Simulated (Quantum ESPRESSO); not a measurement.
**SnAu (Yuanjiangite) under changes of volume**

One of the cells (22.210 Å³/atom); the others are scaled copies at fixed shape and fractional positions:

```
Au Sn
1.0
     4.31400    0.00000    0.00000
    -2.15700    3.73603    0.00000
     0.00000    0.00000    5.51200
Au Sn
2 2
Direct
  0.00000 0.00000 0.50000
  0.00000 0.00000 0.00000
  0.66667 0.33333 0.75000
  0.33333 0.66667 0.25000
```

```yaml
Program: Quantum ESPRESSO 7.5
Functional: LDA
Potentials_or_basis: GBRV 1.5 LDA
Cutoff: 925 eV
Density_cutoff: 7401 eV
k_mesh: 7 × 7 × 5
Occupations: fermi-dirac, width 0.05 eV
Spin: no spin polarisation
```

| volume (Å³/atom) | energy over the lowest point (meV/atom) | pressure (GPa) |
| --- | --- | --- |
| 20.877 | 16.07 | 5.3 |
| 21.321 | 4.84 | 2.8 |
| 21.765 | 0.00 | 0.6 |
| 22.210 | ? | ? |
| 22.654 | 5.92 | -2.9 |
| 23.098 | 15.38 | -4.4 |
| 23.542 | 28.66 | -5.7 |

What does the run at 22.210 Å³/atom give?

Energy over the lowest point 0.61 meV/atom; pressure -1.3 GPa.

Worked out: A Birch-Murnaghan fit of order 3 (a polynomial in V^(-2/3)) to the other rows has its minimum at 21.94 Å³/atom with B0 = V·E''(V) = 93 GPa and B' = 5.6 at fixed shape and positions, which overstates the stiffness. It gives 0.53 meV/atom at 22.210 Å³/atom, against the run's 0.61, and -dE/dV = -1.1 GPa, against -1.3.

Energies are extrapolated to zero smearing.

Cost: 7 timed runs behind this (LDA single point; inputs of 4 atoms) took 42 to 51 s of wall time each (median 46 s), on 2 MPI ranks of Intel Xeon 6975P-C (Granite Rapids). Launch command: `OMP_NUM_THREADS=1 mpirun -n 2 pw.x -nk 2 -in pw.in > pw.out`. The hosts were shared with other jobs, which can slow a run.
